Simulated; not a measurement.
# Property card for Ta$_{2}$O$_{5}$

Theory: DFT PBE, scalar-relativistic, plane waves, PAW.

Plane waves to 420 eV, a k mesh through Γ of 10×10×6 on the computed 7-atom cell and Gaussian smearing (0.02 eV); no spin polarisation.

The structure is relaxed at this level of theory with its symmetry kept. Whether it is the stable form of this composition wasn't checked.

Space group Pmmm (No. 47). a = 3.692 Å, b = 3.884 Å, c = 6.525 Å, α = 90.00°, β = 90.00°, γ = 90.00°
```
atom site symmetry x y z
  Ta    1d mmm  0.5000  0.0000  0.5000
  Ta    1a mmm  0.0000  0.0000  0.0000
   O    2q mm2  0.0000  0.0000  0.3203
   O    1h mmm  0.5000  0.5000  0.5000
   O    1b mmm  0.5000  0.0000  0.0000
   O    1e mmm  0.0000  0.5000  0.0000
```

**Question.** Formation energy from the elements' standard states (uncorrected)?

**Answer.** -2.519 eV/atom.

**Question.** Kohn–Sham band gap?

**Answer.** 0.33 eV, indirect from (-0.500, -0.500, -0.057) to X.

**Question.** Löwdin character of the top 1 eV of the valence band?

**Answer.** O 2p 97 %.

**Question.** Löwdin character of the lowest 1 eV of the conduction band?

**Answer.** Ta 5d 82 %, O 2p 10 %.

**Question.** Electron masses at the edge by Cartesian direction of the standard setting (m_e; degenerate bands sorted by energy; no spin-orbit coupling)?

**Answer.** x: 1.0; y: 0.24; z: 8.8.

**Question.** Hole masses at the edge by Cartesian direction of the standard setting (m_e; degenerate bands sorted by energy; no spin-orbit coupling)?

**Answer.** x: 1.3; y: 0.97; z: 24.

**Question.** Bulk modulus?

**Answer.** 191 GPa.

**Question.** Its pressure derivative?

**Answer.** 4.7.

**Question.** Electronic dielectric constant xx, yy, zz of the standard setting (independent particles)?

**Answer.** 7.0, 7.7, 5.3.

**Question.** Bader charges (e)?

**Answer.** Ta (1 in the cell) 2.94, Ta (1 in the cell) 2.98, O (2 in the cell) -1.21, O (1 in the cell) -1.12, O (1 in the cell) -1.20, O (1 in the cell) -1.18.

Spin-orbit coupling is left out, which matters for the bands of heavy elements.

Cost: 12 runs of about 28 core-minutes in all, on Arm Neoverse V2 (shared hosts).